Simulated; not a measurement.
Runs of the program on TaCuN2. It takes space group R-3m (No. 166, trigonal). Conventional cell: a = 3.136 Å, b = 3.136 Å, c = 17.438 Å, α = 90.00°, β = 90.00°, γ = 120.00°. Ta (site symmetry -3m) is surrounded by 6 N at 1.99 Å. Around Cu (site symmetry -3m) lie 2 N at 2.08 Å. N (site symmetry 3m) has 3 Ta at 1.99 Å and 1 Cu at 2.08 Å as nearest neighbours.

| level | U | hubbard projectors | double counting | gap on the mesh (eV) | pressure (GPa) | largest force (eV/Å) |
| --- | --- | --- | --- | --- | --- | --- |
| PBEsol+U | Cu d U = 3 eV, Ta d U = 3 eV | ortho-atomic (the default) | fll (the default) | 1.15 | 20.4 | (a) |
| PBEsol+U | Cu d U = 1 eV, Ta d U = 1 eV | ortho-atomic (the default) | fll (the default) | 1.02 | 18.5 | 6.37 |
| PBEsol+U | Cu d U = 2 eV, Ta d U = 2 eV | ortho-atomic (the default) | fll (the default) | 1.08 | 19.4 | 6.33 |
| PBEsol+U | Cu d U = 4 eV, Ta d U = 4 eV | ortho-atomic (the default) | fll (the default) | 1.21 | 21.5 | 6.24 |
| PBEsol | - | - | - | 0.94 | (b) | 6.41 |

Alike in all rows: task band structure; potentials or basis built-in PAW; no spin polarisation; cell as given; k mesh 10 × 10 × 10; cutoff (eV) 420; smearing fermi-dirac 0.05 eV.

Q: Fill in the values left out.

A: (a) 6.29; (b) 17.6.

Caveats: the k mesh misses the band edges, so the gap on the mesh is wider than the one along the path; spin-orbit coupling is left out, which moves the levels of the heavy elements; the PAW data sets come from PBE, with cores solved anew for the run's functional, which leaves a small shift of forces and pressure; forces of over 1 eV/Å show positions far from the minimum, so gaps and moduli don't describe the material at rest.

A k mesh can miss the band edges, and the runs leave out spin-orbit coupling on Ta.

Wall time of the runs with 4 atoms in the input: PBEsol band structure, 9.4 s; PBEsol+U band structure (4 runs), 12 to 13 s each. They ran on 2 threads of Arm Neoverse V1. Launch command: `dft run input.yaml --threads 2 --pin off --max-ram 5632MiB --backend cpu --events-out ev --progress --plain --runs-dir out`. Each time covers all that its run computed. The hosts were shared, so the times are rough. The program was a development build.
